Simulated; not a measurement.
# LiPd (P-6m2) in the unnamed code: convergence with wavefunction cutoff

Aim: find how far wavefunction cutoff must go before the results for LiPd settle, at PBE. This setting moves, with any that are tied to it; all else stays.

All numbers are computed with the unnamed code; they aren't measurements. Logs are shortened: lines on timing, memory, paths and dates and some standing lists are left out, and cuts for length are marked.

## (1) The crystal as given

Symmetry: P-6m2, No. 187, hexagonal system. The conventional cell has a = 2.767 Å, b = 2.767 Å, c = 4.131 Å, α = 90.00°, β = 90.00°, γ = 120.00°. Pd (site symmetry -6m2) has 6 Li at 2.61 Å and 6 Pd at 2.77 Å as nearest neighbours. Li (site symmetry -6m2) is surrounded by 6 Pd at 2.61 Å and 6 Li at 2.77 Å.

## (2) With wavefunction cutoff 400 eV

input.yaml

```yaml
crystal:
  lattice:
    - [2.7673, 0.0, 0.0]
    - [-1.38365, 2.3965520999, 0.0]
    - [0.0, 0.0, 4.1306]
  atoms:
    - { symbol: Pd, position: [0.3333333333, 0.6666666667, 0.5] }
    - { symbol: Li, position: [0.0, 0.0, 0.0] }
hamiltonian:
  xc: pbe
  pseudopotentials: { kind: paw, source: jth }
kpoints:
  mp_grid: { grid: [9, 9, 6] }
scf:
  occupations: { method: gaussian, width: 0.05 }
output:
  forces: true
  stress: true
  eigenvalues: true
basis:
  ecutwfc: "400 eV"
```

Potentials or basis: JTH PAW.

On the command line:

```
dft run input.yaml --threads 2 --pin off --max-ram 5632MiB --backend cpu --events-out ev --progress --plain --runs-dir out
```

It took 0.82 s on 2 threads of Intel Xeon Platinum 8488C (Sapphire Rapids), shared host; peak memory 0.32 GiB.

What came out:

```
Free energy            : -7171.9209 eV
Pressure               : 3.4 GPa
Band gap on the k mesh : none (metal or under the smearing width)
```

## (3) With wavefunction cutoff 500 eV

Edit input.yaml of step 2 so:

```diff
@@ -20,2 +20,2 @@
 basis:
-  ecutwfc: "400 eV"
+  ecutwfc: "500 eV"
```

Potentials or basis: JTH PAW.

On the command line:

```
dft run input.yaml --threads 2 --pin off --max-ram 5632MiB --backend cpu --events-out ev --progress --plain --runs-dir out
```

Run time: 1.1 s. Hardware: 2 threads of Intel Xeon Platinum 8488C (Sapphire Rapids), shared host; peak memory 0.34 GiB.

What came out:

* Free energy: -7171.9972 eV
* Pressure: 2.9 GPa
* Band gap on the k mesh: none (metal or under the smearing width)

## (4) With wavefunction cutoff 600 eV

Edit input.yaml of step 3 so:

```diff
@@ -20,2 +20,2 @@
 basis:
-  ecutwfc: "500 eV"
+  ecutwfc: "600 eV"
```

On the command line:

```
dft run input.yaml --threads 2 --pin off --max-ram 5632MiB --backend cpu --events-out ev --progress --plain --runs-dir out
```

Wall time 1.5 s (2 threads of Intel Xeon Platinum 8488C (Sapphire Rapids), shared host); peak memory 0.35 GiB.

Results:

* Free energy: -7172.0279 eV
* Pressure: 2.9 GPa
* Band gap on the k mesh: none (metal or under the smearing width)

## (5) With wavefunction cutoff 700 eV

Edit input.yaml of step 4 so:

```diff
@@ -20,2 +20,2 @@
 basis:
-  ecutwfc: "600 eV"
+  ecutwfc: "700 eV"
```

On the command line:

```
dft run input.yaml --threads 2 --pin off --max-ram 5632MiB --backend cpu --events-out ev --progress --plain --runs-dir out
```

It took 1.8 s on 2 threads of Intel Xeon Platinum 8488C (Sapphire Rapids), shared host; peak memory 0.37 GiB.

What came out:

```yaml
Free_energy: -7172.0398 eV
Pressure: 2.8 GPa
Band_gap_on_the_k_mesh: none (metal or under the smearing width)
```

## (6) With wavefunction cutoff 850 eV

Edit input.yaml of step 5 so:

```diff
@@ -20,2 +20,2 @@
 basis:
-  ecutwfc: "700 eV"
+  ecutwfc: "850 eV"
```

Potentials or basis: JTH PAW.

On the command line:

```
dft run input.yaml --threads 2 --pin off --max-ram 5632MiB --backend cpu --events-out ev --progress --plain --runs-dir out
```

Run time: 2.2 s. Hardware: 2 threads of Intel Xeon Platinum 8488C (Sapphire Rapids), shared host; peak memory 0.39 GiB.

Results (log left out):

- Free energy: -7172.0480 eV
- Pressure: 2.8 GPa
- Band gap on the k mesh: none (metal or under the smearing width)

## (7) With wavefunction cutoff 1000 eV

Edit input.yaml of step 6 so:

```diff
@@ -20,2 +20,2 @@
 basis:
-  ecutwfc: "850 eV"
+  ecutwfc: "1000 eV"
```

On the command line:

```
dft run input.yaml --threads 2 --pin off --max-ram 5632MiB --backend cpu --events-out ev --progress --plain --runs-dir out
```

It took 2.9 s on 2 threads of Intel Xeon Platinum 8488C (Sapphire Rapids), shared host; peak memory 0.42 GiB.

The run converged. Its results:

```yaml
Free_energy: -7172.0487 eV
Pressure: 2.8 GPa
Band_gap_on_the_k_mesh: none (metal or under the smearing width)
```

## (8) With wavefunction cutoff 1200 eV

Edit input.yaml of step 7 so:

```diff
@@ -20,2 +20,2 @@
 basis:
-  ecutwfc: "1000 eV"
+  ecutwfc: "1200 eV"
```

On the command line:

```
dft run input.yaml --threads 2 --pin off --max-ram 5632MiB --backend cpu --events-out ev --progress --plain --runs-dir out
```

Run time: 3.3 s. Hardware: 2 threads of Intel Xeon Platinum 8488C (Sapphire Rapids), shared host; peak memory 0.46 GiB.

It converged, with:

| Quantity | Value |
| --- | --- |
| Free energy | -7172.0507 eV |
| Pressure | 2.8 GPa |
| Band gap on the k mesh | none (metal or under the smearing width) |

## (9) With wavefunction cutoff 1400 eV

Edit input.yaml of step 8 so:

```diff
@@ -20,2 +20,2 @@
 basis:
-  ecutwfc: "1200 eV"
+  ecutwfc: "1400 eV"
```

Potentials or basis: JTH PAW.

On the command line:

```
dft run input.yaml --threads 2 --pin off --max-ram 5632MiB --backend cpu --events-out ev --progress --plain --runs-dir out
```

It took 3.7 s on 2 threads of Intel Xeon Platinum 8488C (Sapphire Rapids), shared host; peak memory 0.5 GiB.

The run converged. Its results:

```
Free energy            : -7172.0513 eV
Pressure               : 2.8 GPa
Band gap on the k mesh : none (metal or under the smearing width)
```

## (10) With wavefunction cutoff 1700 eV

Edit input.yaml of step 9 so:

```diff
@@ -20,2 +20,2 @@
 basis:
-  ecutwfc: "1400 eV"
+  ecutwfc: "1700 eV"
```

Potentials or basis: JTH PAW.

On the command line:

```
dft run input.yaml --threads 2 --pin off --max-ram 5632MiB --backend cpu --events-out ev --progress --plain --runs-dir out
```

The log of the run:

```text
Warning: the checks of this Pd dataset prove no rule for summing its radial tables, as where they were carried onto another mesh than they were made on, and Gregory's rule is taken, under which a leading mesh point left out moves its sums only by what lay on the interval it spanned. That does not make them correct, and they differ from Quantum ESPRESSO's on this file; a re-export a fraction of a mesh step off can move them. hamiltonian.pseudopotentials.radial_quadrature: simpson_from_first_knot sums it by `pw.x`'s rule; on a PAW file no value gives `pw.x`'s numbers. What more to know: hamiltonian.pseudopotentials.radial_quadrature, in the input reference
Warning: the checks of this Li dataset prove no rule for summing its radial tables, as where they were carried onto another mesh than they were made on, and Gregory's rule is taken, under which a leading mesh point left out moves its sums only by what lay on the interval it spanned. That does not make them correct, and they differ from Quantum ESPRESSO's on this file; a re-export a fraction of a mesh step off can move them. hamiltonian.pseudopotentials.radial_quadrature: simpson_from_first_knot sums it by `pw.x`'s rule; on a PAW file no value gives `pw.x`'s numbers. What more to know: hamiltonian.pseudopotentials.radial_quadrature, in the input reference
Warning: RAYON_NUM_THREADS=2 ignored (pool sized by the plan → 2); use --threads N
Engine: dft, x86_64-unknown-linux-gnu
Pseudopotentials: kind: paw
Pseudopotential: Pd, paw, valence charge 18, recommended cutoff 1110 eV (normal), Pd.paw
Pseudopotential: Li, paw, valence charge 3, recommended cutoff 1170 eV (normal), Li.paw
Functional definition: PBE
  parameter kappa = 0.804
  parameter beta = 0.06672455060314922
  exchange = pbe_x(kappa = kappa, mu = beta*pi^2/3)
  correlation = pbe_c(beta = beta)
Crystal: 2 atoms, lattice volume = 27.394 Å³
Basis set: ecut = 1700 eV, 4395 PW (Γ), exchange–correlation on 80×80×120 points (8 copies of the dense FFT grid, shifted against one another)
Bands: 15, of which v1, the nominal top of the filled ones, is band 11 counted from 1 (10 counted from 0)
Symmetry: 12 space group operations
Space group: P-6m2 (ITA 187), of the structure as read, at distance tolerance 3.0e-5 Å
k-points: 48 of 486 (time reversal used)
Non-local potential: Pd, projectors of the file, l = 0: 2, l = 1: 2, l = 2: 2
Non-local potential: Li, projectors of the file, l = 0: 3, l = 1: 2
PAW form: soft (Blöchl's): semilocal exchange-correlation on the pseudo side does not see the compensation charge
PAW one-centre angular grid: Pd, 590 points (default); XC on 134 of its mesh's 942 points in the sphere
PAW one-centre angular grid: Li, 110 points (default); XC on 64 Gauss nodes
Initial density: superposition of atomic densities (chi_scale 0.1, normalization cell, long waves kept (reshape's long-wave potential 0.00 eV rms))
Initial wavefunctions: pseudopotential atomic-orbital guess
Functional: x = pbe(κ = 0.804, μ = 0.2195149727645171), c = pbe(β = 0.06672455060314922)
SCF iter   1: F=—  HF=-7173.113532 eV  |F-HF|=—  |Δ(HF+E_count)|=         —  Δρ=9.98e-2  dr2=4.11e0  ethr=3.10e-3  ⟨swp⟩=7.6  Hψ=5065  notcnv=0
preconditioner: auto → none  [metal: Δε(μ)=0.040 eV  Ē_g=9.441 eV  σ=0.050 eV  W_gap=0.41  n_scr=2 (ndim 8)  ℏωp=23.5 eV  f_vac=0.000  D(μ)=1.86/eV (n_scr^D=22)  sad-step TF]
SCF iter   2: F=—  HF=-7172.632968 eV  |F-HF|=—  |Δ(HF+E_count)|=   4.81e-1  Δρ=7.61e-2  dr2=2.68e0  ethr=3.10e-3  ⟨swp⟩=2.0  Hψ=1593  notcnv=0  defer=18
SCF iter   3: F=—  HF=-7172.061225 eV  |F-HF|=—  |Δ(HF+E_count)|=   5.72e-1  Δρ=1.47e-2  dr2=3.86e-2  ethr=3.10e-3  ⟨swp⟩=3.4  Hψ=1340  notcnv=0  defer=21
SCF iter   4: F=—  HF=-7172.051535 eV  |F-HF|=—  |Δ(HF+E_count)|=   9.69e-3  Δρ=2.89e-3  dr2=7.09e-4  ethr=1.84e-4  ⟨swp⟩=2.5  Hψ=1653  notcnv=0  defer=24
SCF iter   5: F=—  HF=-7172.051647 eV  |F-HF|=—  |Δ(HF+E_count)|=   1.12e-4  Δρ=3.83e-4  dr2=3.47e-5  ethr=3.38e-6  ⟨swp⟩=2.3  Hψ=1080  notcnv=0  defer=24
SCF iter   6: F=—  HF=-7172.051655 eV  |F-HF|=—  |Δ(HF+E_count)|=   7.92e-6  Δρ=1.27e-4  dr2=4.09e-6  ethr=1.65e-7  ⟨swp⟩=2.2  Hψ=1192  notcnv=0  defer=24
SCF iter   7: F=-7172.051653 eV  HF=-7172.051653 eV  |F-HF|=5.11e-9  |Δ(HF+E_count)|=   1.62e-6  Δρ=1.88e-5  dr2=6.39e-8  ethr=4.76e-10  ⟨swp⟩=9.1  Hψ=4787  notcnv=0
SCF 1 converged in 7 iterations: F = -7172.051653 eV  dr2 = 6.39e-8
SCF converged after 7 iterations
Free energy (F): -7172.051653 eV
Harris-Foulkes:  -7172.051653 eV  (|F-HF|=5.11e-9)
Internal energy: -7172.050220 eV  (E = F + TS)
E sigma→0 (E₀):  -7172.050936 eV
Entropy (-TS):   -0.001434 eV (-0.717 meV/atom)
Fermi energy:    14.260457 eV
--- Per-component energies (eV) ---
  E_band       = -286.886655
  E_kinetic    = 399.182080
  E_local      = -2019.464577  (includes V_loc(G=0)·N_el)
  E_nonlocal   = -421.799039
  E_hartree    = 765.214386
  E_xc         = -133.435734
  E_vxc        = -155.960423  (∫ρ·V_xc dr)
  E_paw        = -3414.321239  (= ΣΔE_a)
  E_vpaw       = 380.716257  (= ΣTr[D̂ρ^β])
  E_aug_tail   = 0.000008  (compensation charges beyond the density's cutoff)
  E_ewald      = -2347.426105
  E_smearing   = -0.001434  (= −TS)
  E_closure    = 0.000000  (closes the sum)
  Σ components = -7172.051653   (vs F -7172.051653, Δ=0.00e0)
--- Forces (eV/Å), atoms counted from 1 ---
  atom   1  Pd     0.00000000     0.00000000     0.00000000
  atom   2  Li    -0.00000000     0.00000000     0.00000000
  max |Σ_I F_I| component: 4.39e-17 eV/Å
--- Stress (GPa, compression-positive) ---
        2.921815       0.000000      -0.000000
        0.000000       2.921815      -0.000000
       -0.000000      -0.000000       2.535722
  P = ⅓ Tr σ = 2.7931 GPa (27.931 kbar)
--- Band table (eV; the first three rows and the last of 48) ---
  k-point 0: bands = ["-69.8046", "-35.5365", "-35.3825", "-35.3825", "-31.3410", "8.3435", "10.3881", "11.7431", "11.7431", "13.2253", "13.2253", "15.5654", "21.9895", "30.7134", "30.7134"]
  k-point 1: bands = ["-69.8046", "-35.5377", "-35.3825", "-35.3825", "-31.3397", "8.4486", "10.5104", "11.7468", "11.7468", "13.2120", "13.2120", "14.7840", "23.0970", "30.7312", "30.7312"]
  k-point 2: bands = ["-69.8046", "-35.5399", "-35.3824", "-35.3824", "-31.3369", "8.6561", "10.9599", "11.7542", "11.7542", "13.1856", "13.1856", "13.3135", "25.5141", "30.6989", "30.6989"]
  k-point 47: bands = ["-69.7665", "-35.5915", "-35.5902", "-35.4937", "-31.2975", "10.9859", "11.3486", "11.4393", "11.6635", "12.6598", "17.2854", "19.8189", "20.4482", "21.5238", "21.7732"]
```

It took 4.8 s on 2 threads of Intel Xeon Platinum 8488C (Sapphire Rapids), shared host; peak memory 0.56 GiB.

Results:

```yaml
Free_energy: -7172.0517 eV
Pressure: 2.8 GPa
Band_gap_on_the_k_mesh: none (metal or under the smearing width)
```

## (11) Result

| wavefunction cutoff | energy less the tightest run, at zero smearing (meV/atom) | pressure (GPa) | SCF cycles | CPU time (s) | peak memory (GiB) |
| --- | --- | --- | --- | --- | --- |
| 400 eV | 65.40 | 3.37 | 7 | 1.4 | 0.32 |
| 500 eV | 27.25 | 2.85 | 7 | 2 | 0.34 |
| 600 eV | 11.87 | 2.85 | 7 | 2.7 | 0.35 |
| 700 eV | 5.93 | 2.82 | 7 | 3.3 | 0.37 |
| 850 eV | 1.83 | 2.80 | 7 | 4.2 | 0.39 |
| 1000 eV | 1.48 | 2.80 | 7 | 5.5 | 0.42 |
| 1200 eV | 0.46 | 2.79 | 7 | 6.3 | 0.46 |
| 1400 eV | 0.16 | 2.79 | 7 | 7.1 | 0.5 |
| 1700 eV | 0.00 | 2.79 | 7 | 9.3 | 0.56 |

Against the tightest run, the energy stays within 1 meV/atom from 1200 eV on; the pressure stays within 0.1 GPa from 500 eV on. The tightest run that finished is the yardstick and may itself not be fully converged.
